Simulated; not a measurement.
Structure: CaC2 (C2/m) from a database of computed structures, at its r2SCAN minimum. The symmetry is C2/m (No. 12, monoclinic); conventional cell a = 7.167 Å, b = 3.825 Å, c = 7.397 Å, β = 107.0°, 16.16 Å³ an atom. Ca has 9 C at 2.56–2.92 Å; C has 1 C at 1.25 Å and 4 Ca at 2.60–2.78 Å; C has 1 C at 1.25 Å and 5 Ca at 2.56–2.92 Å.

```
Ca C
1.0
     3.58341   -1.91263   -0.00010
     3.58341    1.91263   -0.00010
    -2.16716    0.00000    7.07220
Ca C
2 4
Cartesian
  4.0786 0.0000 5.3281
  0.9211 0.0000 1.7439
  -0.6545 0.0000 3.9896
  5.6541 0.0000 3.0824
  3.1126 0.0000 0.4113
  1.8870 0.0000 6.6607
```

4 runs of the program on this cell differ in the functional (and in the settings that go with it). Levels are in eV from each run's valence top; v1 is the last filled band, c1 the first empty one.

Run A, mean stress -0.3 GPa (compression positive):

| point | v4 | v3 | v2 | v1 | c1 | c2 |
| --- | --- | --- | --- | --- | --- | --- |
| Γ | -0.64 | -0.58 | -0.54 | 0.00 | 5.42 | 6.42 |
| C | -1.54 | -1.38 | -0.54 | -0.09 | 6.69 | 6.76 |
| Y₂ | -0.99 | -0.68 | -0.61 | -0.19 | 6.37 | 7.76 |
| M₂ | -0.96 | -0.64 | -0.18 | -0.09 | 6.97 | 7.38 |
| D | -1.38 | -1.17 | -0.38 | -0.35 | 5.93 | 6.91 |
| A | -0.63 | -0.30 | -0.16 | -0.12 | 5.92 | 6.27 |

Run B, mean stress -0.1 GPa (compression positive):

| point | v4 | v3 | v2 | v1 | c1 | c2 |
| --- | --- | --- | --- | --- | --- | --- |
| Γ | -0.63 | -0.57 | -0.50 | 0.00 | 4.61 | 5.60 |
| C | -1.51 | -1.35 | -0.51 | -0.07 | 5.87 | 5.94 |
| Y₂ | -0.97 | -0.64 | -0.60 | -0.15 | 5.57 | 6.96 |
| M₂ | -0.95 | -0.62 | -0.15 | -0.06 | 6.16 | 6.59 |
| D | -1.35 | -1.15 | -0.35 | -0.32 | 5.12 | 6.09 |
| A | -0.62 | -0.30 | -0.15 | -0.11 | 5.12 | 5.46 |

Run C, mean stress -4.0 GPa (compression positive):

| point | v4 | v3 | v2 | v1 | c1 | c2 |
| --- | --- | --- | --- | --- | --- | --- |
| Γ | -0.88 | -0.78 | -0.50 | -0.34 | 3.01 | 3.92 |
| C | -1.71 | -1.56 | -0.47 | -0.08 | 4.22 | 4.28 |
| Y₂ | -1.24 | -0.87 | -0.60 | -0.16 | 3.91 | 5.26 |
| M₂ | -1.21 | -0.91 | -0.18 | -0.07 | 4.39 | 4.86 |
| D | -1.57 | -1.37 | -0.35 | -0.28 | 3.55 | 4.41 |
| A | -0.93 | -0.63 | -0.31 | -0.28 | 3.55 | 3.88 |

Run D, mean stress +1.3 GPa (compression positive):

| point | v4 | v3 | v2 | v1 | c1 | c2 |
| --- | --- | --- | --- | --- | --- | --- |
| Γ | -0.86 | -0.79 | -0.48 | -0.31 | 3.14 | 4.02 |
| C | -1.65 | -1.51 | -0.46 | -0.07 | 4.34 | 4.40 |
| Y₂ | -1.20 | -0.84 | -0.58 | -0.15 | 4.11 | 5.34 |
| M₂ | -1.17 | -0.87 | -0.17 | -0.06 | 4.57 | 5.06 |
| D | -1.52 | -1.33 | -0.35 | -0.27 | 3.67 | 4.54 |
| A | -0.89 | -0.59 | -0.29 | -0.25 | 3.66 | 3.99 |

Task: Match the runs to LDA, PBE, HSE06, DDH-PBE0.

Result: A is DDH-PBE0, B is HSE06, C is LDA, D is PBE. In order of the gap: LDA 2.10, PBE 2.26, HSE06 3.59, DDH-PBE0 4.38 eV.

No spin polarisation and no zero-point or thermal motion.

The stress of a hybrid is loosely converged in these runs.

The meshes of the hybrids are coarse, so their gaps aren't converged to the digits shown.

Time and hardware: 7 timed runs behind this (inputs of 6 atoms) took 4.8 to 84 s of wall time each (median 41 s), on 4 threads of Intel Xeon Platinum 8259CL (Skylake/Cascade Lake). Of these: LDA single point, 4.8 s; PBE band structure, 6.8 s; PBE relaxation, 19 s; r2SCAN relaxation, 41 s; HSE06 single point, 66 s. Launch command: `dft run input.yaml --threads 4 --pin off --max-ram 5529MiB --backend cpu --events-out ev --progress --plain --runs-dir out`. The times give a sense of scale, and aren't a controlled comparison. The hosts were shared, so the times are rough. The program was a development build.
